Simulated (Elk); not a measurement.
## Deforming YN

```
Y N
1.0
     0.00000    2.64799    2.64799
     2.64799    0.00000    2.64799
     2.64799    2.64799    0.00000
Y N
1 1
Direct
  0.00000 0.00000 0.00000
  0.25000 0.25000 0.25000
```

Atom numbers follow the list: Y1, N2.

Structure from Materials Project entry mp-13099 (possibly hypothetical), not relaxed further.

Level of theory: DFT, PBE, all-electron APW+lo, Dirac cores, scalar-relativistic bands (Elk 11.2.3 with local patches).

Numerical set-up: a Γ-centred 9×9×9 k mesh, Fermi–Dirac smearing of 0.0272 eV, R·Kmax = 8 on the mean sphere radius, lmax = 10, no spin polarisation; no run of a second program bears this one out, and levels, gaps and moments can depend on Elk's basis and start.

Semilocal functionals give too small gaps.

x, y and z are the Cartesian axes of the cell as listed; fractional coordinates follow a strain, and an engineering shear is twice the off-diagonal strain component.

Vzz stands for the principal value of largest size of the field-gradient tensor, whatever its axis.

No spin–orbit coupling: at heavy atoms the gradients can be off by tens of per cent for that reason.

Question: One change gave: Vzz in 10²¹ V/m²: Y1 0 → 1.04 (η = 0.00), N2 0 → 0.05 (η = 0.00); gap on the k mesh 2.11 → 1.92 eV. Which change was it?
A. equal xy, yz and zx engineering shear strains of +3 %
B. x and y strained by +3 %, z held
C. xy engineering shear strain of +1 %
D. equal xy, yz and zx engineering shear strains of -1 %
E. equal xy, yz and zx engineering shear strains of -2 %
F. equal xy, yz and zx engineering shear strains of +2 %
G. equal xy, yz and zx engineering shear strains of -3 %

Answer: B. For xy engineering shear strain of +1 %: Vzz in 10²¹ V/m²: Y1 0 → -0.11 (η = 0.78), N2 0 → -0.08 (η = 0.99); gap on the k mesh 2.11 → 2.11 eV. For equal xy, yz and zx engineering shear strains of -3 %: Vzz in 10²¹ V/m²: Y1 0 → -0.56 (η = 0.00), N2 0 → -0.50 (η = 0.00); gap on the k mesh 2.11 → 2.11 eV. For equal xy, yz and zx engineering shear strains of -1 %: Vzz in 10²¹ V/m²: Y1 0 → -0.20 (η = 0.00), N2 0 → -0.16 (η = 0.00); gap on the k mesh 2.11 → 2.11 eV. For equal xy, yz and zx engineering shear strains of +2 %: Vzz in 10²¹ V/m²: Y1 0 → 0.42 (η = 0.00), N2 0 → 0.32 (η = 0.00); gap on the k mesh 2.11 → 2.11 eV. For equal xy, yz and zx engineering shear strains of -2 %: Vzz in 10²¹ V/m²: Y1 0 → -0.39 (η = 0.00), N2 0 → -0.33 (η = 0.00); gap on the k mesh 2.11 → 2.11 eV. For equal xy, yz and zx engineering shear strains of +3 %: Vzz in 10²¹ V/m²: Y1 0 → 0.64 (η = 0.00), N2 0 → 0.48 (η = 0.00); gap on the k mesh 2.11 → 2.11 eV.

Time and hardware: 8 timed runs behind this (inputs of 2 atoms) took 2.1 to 3.9 min of wall time each (median 2.3 min), on one thread of Arm Neoverse N1 or Intel Xeon Platinum 8488C (Sapphire Rapids), where recorded. Launch command of the longest: `OMP_NUM_THREADS=1 elk`. Some hosts were shared with other jobs, which can slow a run.
